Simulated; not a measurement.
# ZrS₂: course of a relaxation

These are results of an electronic-structure code, DFT PBEsol, scalar-relativistic, plane waves, PAW, not measurements. Run with 420 eV cutoff, 12×12×6 k-mesh, Gaussian smearing of 0.02 eV, no spin polarisation.

What was changed: uniaxial strain along a, with b, c and atoms relaxed: +2.0 %.

Command:

```bash
dft run input.yaml --threads 1 --pin off --max-ram 2560MiB --backend cpu --events-out ev --progress --plain --runs-dir out
```

Input:

```yaml
crystal:
  lattice:
    - [3.6999195308, 0.0, 0.0]
    - [-1.8499597654, 3.1256893962, 0.0]
    - [0.0, 0.0, 5.8573271053]
  atoms:
    - { symbol: Zr, position: [0.0, 0.0, 0.0] }
    - { symbol: S, position: [0.6657695471, 0.3314425267, 0.7540722981] }
    - { symbol: S, position: [0.3342304529, 0.6685574733, 0.2459277019] }
basis:
  ecutwfc: 420
kpoints:
  mp_grid: { grid: [12, 12, 6] }
hamiltonian:
  xc: pbesol
scf:
  occupations: { method: gaussian, width: 0.02 }
output:
  forces: true
  stress: true
  eigenvalues: true
relax:
  adjacent_minimum: "off"
  f_tol: 0.008
  max_steps: 40
  cell: { stress_tol: 0.015, fix: [a, angles] }
```

F is the free energy. Steps run on the plane waves of an earlier cell, but the last one, and at times one on the way, on a freshly chosen basis, so a repeated geometry can differ a little in energy. The held parts of the cell keep their stress, so P needn't end at zero.

Steps:

| step | F − F(1) (eV) | largest force component (eV/Å) | V (Å³/atom) | P (GPa) |
| --- | --- | --- | --- | --- |
| 1 | 0.0000 | 0.048 | 22.580 | -0.74 |
| 2 | -0.0003 | 0.013 | 22.643 | -0.72 |
| 3 | -0.0004 | 0.004 | 22.652 | -0.81 |
| 4 | -0.0004 | 0.001 | 22.663 | -0.79 |
| 5 | -0.0004 | 0.001 | 22.663 | -0.79 |

Relaxed structure:

```xyz
3
Lattice="3.6999 -0.0011 0.0000 -1.8509 3.1295 0.0000 0.0000 0.0000 5.8729" Properties=species:S:1:pos:R:3 pbc="T T T"
Zr    0.0000    0.0000    0.0000
S     1.8499    1.0307    4.4339
S    -0.0009    2.0977    1.4390
```

The structure is monoclinic, space group C2/m (No. 12). The conventional cell has a = 6.258 Å, b = 3.700 Å, c = 5.873 Å, α = 90.00°, β = 90.00°, γ = 90.00°. Zr (site symmetry 2/m) is surrounded by 6 S at 2.54 to 2.56 Å. S (site symmetry m) is surrounded by 3 Zr at 2.54 to 2.56 Å.

The run converged. Time: 2.2 min on 1 thread of Intel(R) Xeon(R) Platinum 8259CL CPU @ 2.50GHz (Skylake/Cascade Lake), with other jobs on the host, peak memory 0.75 GiB.